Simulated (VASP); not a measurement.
Write the native input for VASP 6.6.1 that does the following.

```
Task                   : relaxation of cell and atoms
Functional             : PBE
Potentials or basis    : VASP PAW PBE potentials, release 64 (Ca_sv, Si)
Cutoff                 : 520 eV
k mesh                 : 10 × 10 × 7
Occupations            : gaussian, width 0.1 eV
Spin                   : no spin polarisation
Further INCAR settings : ALGO = Normal; EDIFF = 1e-06; IBRION = 2; EDIFFG = -0.01; NSW = 90; ISIF = 3
```

The structure of CaSi2 lies in POSCAR:

```
CaSi2
1.0
    3.8500000000      0.0000000000      0.0000000000
   -1.9250000000      3.3341978000      0.0000000000
    0.0000000000      0.0000000000      5.2000000000
Ca Si
1 2
Direct
    0.0000000000      0.0000000000      0.0000000000
    0.3333333300      0.6666666700      0.4000000000
    0.6666666700      0.3333333300      0.6000000000
```

Measurements of this composition are mostly on another form, of space group No. 166.

One way to write it, as run:

INCAR

```
SYSTEM = CaSi2
PREC = Accurate
ENCUT = 520
EDIFF = 1E-6
ISMEAR = 0
SIGMA = 0.1
LREAL = .False.
LASPH = .True.
NELM = 120
ALGO = Normal
ISIF = 3
LWAVE = .False.
LCHARG = .False.
GGA = PE
IBRION = 2
NSW = 90
EDIFFG = -0.01
```

KPOINTS

```
regular mesh
0
Gamma
  10 10 7
  0 0 0
```

Potentials or basis: VASP PAW PBE potentials, release 64 (Ca_sv, Si).

Command:

```bash
$ cat potpaw_PBE.64/Ca_sv/POTCAR potpaw_PBE.64/Si/POTCAR > POTCAR
$ mpirun -np 1 vasp_std > vasp.out
```

Results of the run:

The relaxed volume is 21.61 Å³/atom, the relaxed cell is a = 3.891 Å, b = 3.891 Å, c = 4.944 Å, α = 90.00°, β = 90.00°, γ = 120.00° and the space group after relaxing (to 0.05 Å) is P-3m1 (No. 164). The energy gained by relaxing is 31.0 meV/atom and the ionic steps are 8. The pressure after relaxing is 0.0 GPa. The largest force after relaxing is 0.006 eV/Å and the band gap on the k mesh is none (metal or under the smearing width).

Wall time 5.3 min on 1 thread of Intel(R) Xeon(R) Platinum 8175M CPU @ 2.50GHz (Skylake/Cascade Lake) (shared host), peak memory 0.24 GiB.
